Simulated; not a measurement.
## PdAu$_{3}$: a faulty run and its cure

Intended: PdAu$_{3}$, PBE, plane waves and PAW. The input:

```yaml
crystal:
  lattice:
    - [4.07108259, 0.0, 0.0]
    - [0.0, 4.07108259, 0.0]
    - [0.0, 0.0, 4.07108259]
  atoms:
    - { symbol: Pd, position: [0.0, 0.0, 0.0] }
    - { symbol: Au, position: [0.0, 0.5, 0.5] }
    - { symbol: Au, position: [0.5, 0.0, 0.5] }
    - { symbol: Au, position: [0.5, 0.5, 0.0] }
basis:
  ecutwfc: 420
kpoints:
  mp_grid: { grid: [10, 10, 10] }
hamiltonian:
  xc: pbe
  hubbard: { sites: [{ species: Fe, l: d, u_eff: 4.0 }] }
scf:
  occupations: { method: gaussian, width: 0.1 }
output:
  forces: true
  stress: true
  eigenvalues: true
```

The program printed:

```text
Error: inconsistent input (hamiltonian.hubbard.sites[].species, crystal.atoms): hamiltonian.hubbard: Fe is not a species of this cell
```

Problem. Which fault does the input hold?
A. A functional's name that the program doesn't know
B. A smearing that washes the moments out
C. An SCF threshold too tight for the iterations allowed
D. Plain mixing at a large step in a long cell
E. A Hubbard U on a species that isn't in the cell

Solution. E. The entry names no atom of the cell. The cure is the entry removed.

The change to the input:

```diff
 hamiltonian:
-  hubbard: { sites: [{ species: Fe, l: d, u_eff: 4.0 }] }
```

The mended run converges, with no gap, a pressure of 3.40 GPa.